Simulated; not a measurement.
**Equilibrium volume of NbRu by functional**

```
CELL_PARAMETERS angstrom
3.00000 0.00000 0.00000
0.00000 3.00000 0.00000
0.00000 0.00000 3.38000
ATOMIC_POSITIONS crystal
Nb 0.00000 0.00000 0.00000
Ru 0.50000 0.50000 0.50000
```

The cell comes from COD entry 1538200, which wasn't checked; take it as a given geometry.

Spin polarisation is left out, and whether a magnetic state lies lower isn't shown here.

All-electron LAPW, scalar-relativistic.

Numerical set-up: a Γ-centred 11×11×10 k mesh, Fermi–Dirac smearing of 0.05 eV, basis error target 0.5 meV/atom, no spin polarisation.

With PBE, a Birch–Murnaghan fit over five volumes gives V0 = 15.99 Å³/atom, B0 = 233.6 GPa and B0′ = 4.21. At the listed cell (15.21 Å³/atom) the functionals give these pressures:

```csv
functional,P (GPa)
PBE,12.93
LDA,-0.39
PBEsol,4.59
r²SCAN,9.85
```

(1) Taking the stiffness at this cell, B = B0 + B0′P = 288.0 GPa, to hold for all functionals, estimate each one's zero-pressure volume for this shape.

(2) A second LDA run at V/V(cell) = 1.04 gives -9.95 GPa. Use both LDA points to improve its estimate.

(3) A second r²SCAN run at V/V(cell) = 1.04 gives -0.54 GPa. Use both r²SCAN points to improve its estimate.

Results:

(1) Murnaghan's form from the cell, V0 = V (1 − B0′P/B)^(−1/B0′), gives LDA 15.19, PBEsol 15.46, r²SCAN 15.78 Å³/atom, against 15.99 for PBE; in length, LDA -1.7 %, PBEsol -1.1 %, r²SCAN -0.4 % from PBE. Each functional's own stiffness differs, by 20 to 30 % at times, and the shifts of volume are uncertain by as much.

(2) The mean modulus over that step is −ΔP/Δln V = 244 GPa. A Murnaghan curve with the same B0′ through both points has B0 = 266 GPa and V0 = 15.19 Å³/atom, which confirms the first estimate of 15.19.

(3) The mean modulus over that step is −ΔP/Δln V = 265 GPa. A Murnaghan curve with the same B0′ through both points has B0 = 246 GPa and V0 = 15.78 Å³/atom, which confirms the first estimate of 15.78.

Run times: 10 timed runs behind this (inputs of 2 atoms) took 25 to 59 s of wall time each (median 39 s), on one thread (processor not recorded). The program was a development build.
